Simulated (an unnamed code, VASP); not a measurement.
# Two plane-wave programs on ScHO2

File INCAR:

```
SYSTEM = ScHO2
PREC     = Accurate       ! precision mode
ENCUT    = 520            ! plane-wave cutoff, eV
EDIFF    = 1E-7           ! SCF threshold, eV
ISMEAR   = 0              ! smearing method
SIGMA    = 0.02           ! smearing width, eV
LREAL    = .False.        ! projectors in reciprocal space
LASPH    = .True.         ! aspherical terms in the spheres
NELM     = 80             ! most SCF steps
ALGO     = Normal         ! electronic algorithm
ISIF     = 2              ! what is computed and relaxed
LWAVE    = .False.        ! write WAVECAR
LCHARG   = .False.        ! write CHGCAR
GGA      = PS             ! functional
NBANDS   = 20             ! bands
```

The input KPOINTS:

```
Automatic mesh
0
Gamma
  9 9 9
  0 0 0
```

File POSCAR:

```
ScHO2
1.0
    1.6371197244      0.9451915135      4.5205030296
   -1.6371197244      0.9451915135      4.5205030296
    0.0000000000     -1.8903830271      4.5205030296
Sc H O
1 1 2
Direct
    0.0000000000      0.0000000000      0.0000000000
    0.5000000000      0.5000000000      0.5000000000
    0.5959434950      0.5959434950      0.5959434950
    0.4040565050      0.4040565050      0.4040565050
```

Input for the unnamed code:

```yaml
crystal:
  lattice:
    - [1.6371197244, 0.9451915135, 4.5205030296]
    - [-1.6371197244, 0.9451915135, 4.5205030296]
    - [0.0, -1.8903830271, 4.5205030296]
  atoms:
    - { symbol: Sc, position: [0.0, 0.0, 0.0] }
    - { symbol: H, position: [0.5, 0.5, 0.5] }
    - { symbol: O, position: [0.595943495, 0.595943495, 0.595943495] }
    - { symbol: O, position: [0.404056505, 0.404056505, 0.404056505] }
basis:
  ecutwfc: 420
kpoints:
  mp_grid: { grid: [9, 9, 9] }
hamiltonian:
  xc: pbesol
scf:
  occupations: { method: gaussian, width: 0.02 }
output:
  forces: true
  stress: true
  eigenvalues: true
```

Alike in both runs: task single point; functional PBEsol; k mesh 9 × 9 × 9; occupations gaussian, width 0.02 eV; no spin polarisation.

|  | VASP | unnamed code |
| --- | --- | --- |
| version | VASP 6.6.1 | unnamed code |
| potentials or method | VASP PAW PBE potentials, release 64 (Sc_sv, H, O) | scalar-relativistic, plane waves, PAW |
| plane-wave cutoff (eV) | 520 | 420 |
| valence electrons in the cell | 24 | 24 |

|  | VASP | unnamed code | unnamed code less VASP |
| --- | --- | --- | --- |
| gap on the k mesh at the Fermi level (eV) | 4.32 | 4.34 | +0.024 |
| least direct gap on the mesh (eV) | 4.59 | 4.61 | +0.023 |
| pressure (GPa) | -5.6 | -6.3 | -0.70 |
| largest component of the traceless stress (GPa) | 4.77 | 4.52 | -0.249 |
| rms of the force components (eV/Å) | 0.809 | 0.782 | -0.0274 |

Atom by atom the forces differ by 0.027 eV/Å (rms over components).

Caveats: the PAW data sets were made with another functional, which shifts forces and pressure a little (VASP); an odd mesh through Γ misses points on the zone boundary, where band edges often lie.
